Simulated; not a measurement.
## SnS under changes of volume

One of the cells (24.389 Å³/atom); the others are scaled copies at fixed shape and fractional positions:

```
CELL_PARAMETERS angstrom
0.00000 2.90000 2.90000
2.90000 0.00000 2.90000
2.90000 2.90000 0.00000
ATOMIC_POSITIONS crystal
Sn 0.50000 0.50000 0.50000
S 0.00000 0.00000 0.00000
```

Measurements of this composition are mostly on another form, of space group No. 62.

| Quantity | Value |
| --- | --- |
| Program | unnamed code |
| Functional | LDA |
| Potentials or basis | all-electron LAPW, scalar-relativistic |
| Cutoff | 182 eV (chosen from the basis error) |
| Basis error allowed | 0.001 eV/atom |
| k mesh | 8 × 8 × 8 |
| Occupations | fermi-dirac, width 0.05 eV |
| Spin | no spin polarisation |

```tsv
volume (Å³/atom)	energy over the lowest point (meV/atom)	pressure (GPa)	gap on the mesh (eV)
22.926	0.00	0.3	0.73
23.413	1.22	-1.1	0.70
23.901	6.34	-2.3	0.68
24.389	?	?	?
24.877	26.67	-4.3	0.59
25.365	41.23	-5.2	0.50
25.852	58.32	-6.0	0.42
```

Task: What does the run at 24.389 Å³/atom give?

Result: Energy over the lowest point 14.94 meV/atom; pressure -3.4 GPa; gap on the mesh 0.66 eV.

Worked out: A Birch-Murnaghan fit of order 3 (a polynomial in V^(-2/3)) to the other rows has its minimum at 23.02 Å³/atom with B0 = V·E''(V) = 65 GPa and B' = 4.0. It gives 14.93 meV/atom at 24.389 Å³/atom, against the run's 14.94, and -dE/dV = -3.4 GPa, against -3.4. A parabola through the other rows of the gap, of slope -2.59 eV per unit of ln V there, gives 0.64 eV, against the run's 0.66.

Energies are extrapolated to zero smearing.

Caveats: spin-orbit coupling is left out, which moves the levels of the heavy elements.

A mesh can miss the band edges.

Time and hardware: 7 timed runs behind this (LDA single point; inputs of 2 atoms) took 4.1 to 4.5 s of wall time each (median 4.3 s), on one thread of Intel Xeon Platinum 8375C (Ice Lake). Launch command: `dft run input.yaml --threads 1 --pin off --max-ram 3072MiB --backend cpu --events-out ev --progress --plain --runs-dir out`. The hosts were shared, so the times are rough. The program was a development build.
